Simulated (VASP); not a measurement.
# NiO2 (C2/m) in VASP: notebook

One crystal, NiO2, is run at these levels: PBE+U; tasks: single point.

Everything below comes from runs of VASP 6.6.1. Logs are shortened: lines on timing, memory, paths and dates and some standing lists are left out, and cuts for length are marked.

## (1) The crystal as given

It takes space group C2/m (No. 12, monoclinic). Conventional cell: a = 4.875 Å, b = 2.814 Å, c = 4.802 Å, α = 90.00°, β = 109.55°, γ = 90.00°. Around Ni (site symmetry 2/m) lie 6 O at 1.92 to 1.95 Å. O (site symmetry m) has 3 Ni at 1.92 to 1.95 Å as nearest neighbours.

## (2) Single point, PBE+U, collinear spin, antiferromagnetic start

Contents of INCAR:

```
SYSTEM = NiO2
PREC = Accurate ; ENCUT = 520
EDIFF = 1E-6 ; ISMEAR = 0
SIGMA = 0.05 ; LREAL = .False.
LASPH = .True. ; NELM = 150
ALGO = Normal ; ISIF = 2
LWAVE = .False. ; LCHARG = .False.
ISPIN = 2 ; MAGMOM = 1 -1 0 0 0 0
LORBIT = 11 ; LMAXMIX = 4
LDAU = .True. ; LDAUTYPE = 2
LDAUL = 2 -1 ; LDAUU = 6 0
LDAUJ = 0 0 ; LDAUPRINT = 1
GGA = PE
```

Contents of KPOINTS:

```
Automatic mesh
0
Gamma
  4 7 4
  0 0 0
```

Contents of POSCAR:

```
NiO2
1.0
    4.8753991200      0.0000000000      0.0000000000
    0.0000000000      2.8140994800      0.0000000000
   -1.6073197100      0.0000000000      4.5253091800
Ni O
2 4
Direct
    0.0000000000      0.0000000000      0.0000000000
    0.5000000000      0.5000000000      0.0000000000
    0.7380000000      0.0000000000      0.2310000000
    0.2380000000      0.5000000000      0.2310000000
    0.2620000000      0.0000000000      0.7690000000
    0.7620000000      0.5000000000      0.7690000000
```

Potentials or basis: VASP PAW PBE potentials, release 64 (Ni, O).

Command:

```bash
$ cat potpaw_PBE.64/Ni/POTCAR potpaw_PBE.64/O/POTCAR > POTCAR
$ mpirun -np 1 vasp_std > vasp.out
```

OUTCAR:

```text
SYSTEM = NiO2
   PREC = Accurate
   ENCUT = 520
   EDIFF = 1E-6
   ISMEAR = 0
   LREAL = .False.
   LASPH = .True.
   NELM = 150
   ISIF = 2
   ISPIN = 2
   LORBIT = 11
   GGA = PE

 ion  position               nearest neighbor table
   1  0.000  0.000  0.000-   4 1.92   6 1.92   4 1.92   6 1.92   5 1.95   3 1.95   2 2.81   2 2.81
                             2 2.81   2 2.81
   2  0.500  0.500  0.000-   3 1.92   5 1.92   3 1.92   5 1.92   4 1.95   6 1.95   1 2.81   1 2.81
                             1 2.81   1 2.81
   3  0.738  0.000  0.231-   2 1.92   2 1.92   1 1.95
   4  0.238  0.500  0.231-   1 1.92   1 1.92   2 1.95
   5  0.262  0.000  0.769-   2 1.92   2 1.92   1 1.95
   6  0.762  0.500  0.769-   1 1.92   1 1.92   2 1.95

  LATTYP: Found a simple monoclinic cell.
 ALAT       =     4.8022806899
 B/A-ratio  =     0.5859922944
 C/A-ratio  =     1.0152257718
 COS(beta)  =    -0.3346992427

  Lattice vectors:

 A1 = (  -1.6073197100,   0.0000000000,   4.5253091800)
 A2 = (   0.0000000000,  -2.8140994800,   0.0000000000)
 A3 = (   4.8753991200,   0.0000000000,   0.0000000000)

Analysis of symmetry for initial positions (statically):
=====================================================================
 Subroutine PRICEL returns following result:

  LATTYP: Found a base centered monoclinic cell.
 ALAT       =     4.8753991200
 B/A-ratio  =     0.5772039193
 C/A-ratio  =     0.9850025755
 COS(beta)  =    -0.3346992427
[... 12 lines left out ...]
 Subroutine GETGRP returns: Found  4 space group operations
 (whereof  4 operations were pure point group operations)
 out of a pool of  4 trial point group operations.

The static configuration has the point symmetry C_2h.

Analysis of symmetry for dynamics (positions and initial velocities):
=====================================================================
 Subroutine PRICEL returns following result:

  LATTYP: Found a base centered monoclinic cell.
 ALAT       =     4.8753991200
 B/A-ratio  =     0.5772039193
 C/A-ratio  =     0.9850025755
 COS(beta)  =    -0.3346992427
[... 12 lines left out ...]
 Subroutine GETGRP returns: Found  4 space group operations
 (whereof  4 operations were pure point group operations)
 out of a pool of  4 trial point group operations.

The dynamic configuration has the point symmetry C_2h.

Analysis of structural, dynamic, and magnetic symmetry:
=====================================================================
 Subroutine PRICEL returns following result:

  LATTYP: Found a base centered monoclinic cell.
 ALAT       =     4.8753991200
 B/A-ratio  =     0.5772039193
 C/A-ratio  =     0.9850025755
 COS(beta)  =    -0.3346992427
[... 12 lines left out ...]
 Subroutine GETGRP returns: Found  4 space group operations
 (whereof  4 operations were pure point group operations)
 out of a pool of  4 trial point group operations.

The overall configuration has the point symmetry C_2h.

 Subroutine INISYM returns: Found  4 space group operations
 (whereof  4 operations are pure point group operations),
 and found     2 'primitive' translations

[... 172 lines left out ...]
  o =  0.5920  v =  0.0000 -0.0000 -0.0053 -0.8016  0.5978  0.0000  0.0000  0.0000  0.0000  0.0000      0.0000  0.0000  0.0000  0.0000  0.0000  0.0000  0.0000  0.0000  0.0000  0.0000
  o =  0.5951  v =  0.0000  0.0000  0.0000  0.0000  0.0000  0.5822  0.8130 -0.0000 -0.0000 -0.0000      0.0000  0.0000  0.0000  0.0000  0.0000  0.0000  0.0000  0.0000  0.0000  0.0000
  o =  0.5952  v =  0.5823  0.8130 -0.0000 -0.0000 -0.0000  0.0000  0.0000  0.0000  0.0000  0.0000      0.0000  0.0000  0.0000  0.0000  0.0000  0.0000  0.0000  0.0000  0.0000  0.0000
  o =  0.9879  v =  0.0000  0.0000  0.0000  0.0000  0.0000  0.0000 -0.0000 -0.9836  0.1120  0.1415      0.0000  0.0000  0.0000  0.0000  0.0000  0.0000  0.0000  0.0000  0.0000  0.0000
  o =  0.9879  v =  0.0000 -0.0000 -0.9837  0.1117  0.1411  0.0000  0.0000  0.0000  0.0000  0.0000      0.0000  0.0000  0.0000  0.0000  0.0000  0.0000  0.0000  0.0000  0.0000  0.0000
  o =  0.9901  v =  0.0000  0.0000  0.0000  0.0000  0.0000 -0.8130  0.5822 -0.0000 -0.0000 -0.0000      0.0000  0.0000  0.0000  0.0000  0.0000  0.0000  0.0000  0.0000  0.0000  0.0000
  o =  0.9901  v = -0.8130  0.5823 -0.0000 -0.0000 -0.0000  0.0000  0.0000  0.0000  0.0000  0.0000      0.0000  0.0000  0.0000  0.0000  0.0000  0.0000  0.0000  0.0000  0.0000  0.0000
  o =  0.9905  v =  0.0000  0.0000  0.0000  0.0000  0.0000  0.0000  0.0000  0.1804  0.5873  0.7890      0.0000  0.0000  0.0000  0.0000  0.0000  0.0000  0.0000  0.0000  0.0000  0.0000
  o =  0.9905  v =  0.0000  0.0000  0.1799  0.5873  0.7891  0.0000  0.0000  0.0000  0.0000  0.0000      0.0000  0.0000  0.0000  0.0000  0.0000  0.0000  0.0000  0.0000  0.0000  0.0000

atom =   2  type =  1  l = 2

 onsite density matrix

spin component  1

  0.8562 -0.1870  0.0000  0.0000  0.0000
 -0.1870  0.7290 -0.0000 -0.0000 -0.0000
  0.0000 -0.0000  0.9880 -0.0014  0.0016
  0.0000 -0.0000 -0.0014  0.7344  0.1910
  0.0000 -0.0000  0.0016  0.1910  0.8480

spin component  2

  0.8563 -0.1869  0.0000  0.0000  0.0000
 -0.1869  0.7291 -0.0000 -0.0000 -0.0000
  0.0000 -0.0000  0.9880 -0.0014  0.0016
  0.0000 -0.0000 -0.0014  0.7344  0.1909
  0.0000 -0.0000  0.0016  0.1909  0.8480

 occupancies and eigenvectors

  o =  0.5919  v =  0.0000 -0.0000 -0.0053 -0.8016  0.5979  0.0000  0.0000  0.0000  0.0000  0.0000      0.0000  0.0000  0.0000  0.0000  0.0000  0.0000  0.0000  0.0000  0.0000  0.0000
  o =  0.5920  v =  0.0000  0.0000  0.0000  0.0000  0.0000  0.0000 -0.0000 -0.0053 -0.8016  0.5978      0.0000  0.0000  0.0000  0.0000  0.0000  0.0000  0.0000  0.0000  0.0000  0.0000
  o =  0.5951  v =  0.5822  0.8130 -0.0000 -0.0000 -0.0000  0.0000  0.0000  0.0000  0.0000  0.0000      0.0000  0.0000  0.0000  0.0000  0.0000  0.0000  0.0000  0.0000  0.0000  0.0000
  o =  0.5952  v =  0.0000  0.0000  0.0000  0.0000  0.0000  0.5823  0.8130 -0.0000 -0.0000 -0.0000      0.0000  0.0000  0.0000  0.0000  0.0000  0.0000  0.0000  0.0000  0.0000  0.0000
  o =  0.9879  v =  0.0000 -0.0000  0.9836 -0.1120 -0.1415  0.0000  0.0000  0.0000  0.0000  0.0000      0.0000  0.0000  0.0000  0.0000  0.0000  0.0000  0.0000  0.0000  0.0000  0.0000
  o =  0.9879  v =  0.0000  0.0000  0.0000  0.0000  0.0000  0.0000 -0.0000  0.9837 -0.1117 -0.1411      0.0000  0.0000  0.0000  0.0000  0.0000  0.0000  0.0000  0.0000  0.0000  0.0000
  o =  0.9901  v = -0.8130  0.5822 -0.0000 -0.0000 -0.0000  0.0000  0.0000  0.0000  0.0000  0.0000      0.0000  0.0000  0.0000  0.0000  0.0000  0.0000  0.0000  0.0000  0.0000  0.0000
  o =  0.9901  v =  0.0000  0.0000  0.0000  0.0000  0.0000 -0.8130  0.5823 -0.0000 -0.0000 -0.0000      0.0000  0.0000  0.0000  0.0000  0.0000  0.0000  0.0000  0.0000  0.0000  0.0000
  o =  0.9905  v =  0.0000 -0.0000 -0.1804 -0.5873 -0.7890  0.0000  0.0000  0.0000  0.0000  0.0000      0.0000  0.0000  0.0000  0.0000  0.0000  0.0000  0.0000  0.0000  0.0000  0.0000
  o =  0.9905  v =  0.0000  0.0000  0.0000  0.0000  0.0000  0.0000 -0.0000 -0.1799 -0.5873 -0.7891      0.0000  0.0000  0.0000  0.0000  0.0000  0.0000  0.0000  0.0000  0.0000  0.0000

 number of electron      44.0000002 magnetization      -0.0000000

 Free energy of the ion-electron system (eV)
  ---------------------------------------------------
  ext. energy  EPLUGINS =         0.00000000
  ---------------------------------------------------
  free energy    TOTEN  =       -27.96323637 eV

  energy without entropy =      -27.96323637  energy(sigma->0) =      -27.96323637

 E-fermi :   2.5395     XC(G=0): -11.0051

 val. band max:        2.2690737688   @ k =   0.0000   0.1429   0.0000
 cond. band min:       3.2418527378   @ k =   0.5000   0.0000   0.5000
 fundamental gap:      0.9727789690
 Fermi energy:         2.5394979903

 spin component 1

 k-point     1 :       0.0000    0.0000    0.0000
  band No.  band energies     occupation
      1     -16.2636      1.00000
      2     -14.5737      1.00000
      3     -14.5538      1.00000
      4     -14.3288      1.00000
      5      -4.2344      1.00000
      6      -3.9157      1.00000
[... 1385 lines left out ...]
     25       4.0019      0.00000
     26       4.2703      0.00000

 [... further k-points ...]

------------------------ aborting loop because EDIFF is reached ----------------------------------------

  FORCE on cell =-STRESS in cart. coord.  units (eV):
  Direction    XX          YY          ZZ          XY          YZ          ZX
  --------------------------------------------------------------------------------------
  -------------------------------------------------------------------------------------
  Total       -5.9867346     -5.4457191     -6.8205708      0.0000000      0.0000000      0.9265957
  in kB     -154.4908319   -140.5296433   -176.0084118      0.0000000      0.0000000     23.9112877
  external PRESSURE =    -157.0096290 kB  Pullay stress =       0.0000000 kB

 VOLUME and BASIS-vectors are now :
 -----------------------------------------------------------------------------
  energy-cutoff  :      520.00
  volume of cell :       62.09
      direct lattice vectors                 reciprocal lattice vectors
     4.875399120  0.000000000  0.000000000     0.205111412  0.000000000  0.072852396
     0.000000000  2.814099480  0.000000000     0.000000000  0.355353465  0.000000000
    -1.607319710  0.000000000  4.525309180     0.000000000  0.000000000  0.220979376

 POSITION                                       TOTAL-FORCE (eV/Angst)
 -----------------------------------------------------------------------------------
      0.00000      0.00000      0.00000        -0.000000      0.000000      0.000000
      2.43770      1.40705      0.00000        -0.000000     -0.000000      0.000000
      3.22675      0.00000      1.04535         0.227878     -0.000000     -1.989455
      0.78905      1.40705      1.04535         0.227878      0.000000     -1.989455
      0.04133      0.00000      3.47996        -0.227878      0.000000      1.989455
      2.47903      1.40705      3.47996        -0.227878      0.000000      1.989455
 -----------------------------------------------------------------------------------
    total drift:                                0.000000      0.000000     -0.000000

  FREE ENERGIE OF THE ION-ELECTRON SYSTEM (eV)
  ---------------------------------------------------
  free  energy   TOTEN  =       -27.9632363655 eV

  energy  without entropy=      -27.9632363655  energy(sigma->0) =      -27.96323637

 total charge

# of ion       s       p       d       tot
------------------------------------------
    1        0.449   0.674   8.279   9.402
    2        0.449   0.674   8.279   9.402
    3        1.597   3.260   0.000   4.857
    4        1.597   3.260   0.000   4.857
    5        1.597   3.260   0.000   4.857
    6        1.597   3.260   0.000   4.857
--------------------------------------------------
tot          7.286  14.388  16.558  38.231

 magnetization (x)

# of ion       s       p       d       tot
------------------------------------------
    1        0.000   0.000   0.000   0.000
    2       -0.000  -0.000  -0.000  -0.000
    3       -0.000   0.000   0.000   0.000
    4        0.000  -0.000   0.000  -0.000
    5       -0.000   0.000   0.000   0.000
    6        0.000  -0.000   0.000  -0.000
--------------------------------------------------
tot          0.000   0.000   0.000   0.000
```

It took 2.5 min on 1 thread of Intel Xeon Platinum 8488C (Sapphire Rapids), shared host; peak memory 0.25 GiB.

What came out:

```
Free energy                                           : -27.9632 eV
Pressure                                              : -15.7 GPa
Largest force                                         : 2.002 eV/Å
Band gap on the k mesh                                : 0.97 eV
Net moment                                            : 0.00 μB per cell
Valence electrons inside the program's atomic spheres : Ni 9.40; O 4.86
```

Forces in eV/Å, atoms in the order of the input:
```
Ni   0.000  0.000  0.000
Ni   0.000  0.000  0.000
O    0.228  0.000 -1.989
O    0.228  0.000 -1.989
O   -0.228  0.000  1.989
O   -0.228  0.000  1.989
```

Eigenvalues of the final occupation matrices:
| site | spin | trace | eigenvalues |
| --- | --- | --- | --- |
| site 1 d | 1 | 4.16 | 0.59 0.60 0.99 0.99 0.99 |
| site 1 d | 2 | 4.16 | 0.59 0.60 0.99 0.99 0.99 |
| site 2 d | 1 | 4.16 | 0.59 0.60 0.99 0.99 0.99 |
| site 2 d | 2 | 4.16 | 0.59 0.60 0.99 0.99 0.99 |

Caveat: an odd mesh through Γ misses points on the zone boundary, where band edges often lie; forces of over 1 eV/Å show positions far from the minimum, so gaps and moduli don't describe the material at rest.

(Part 1 of 2 ends here.)
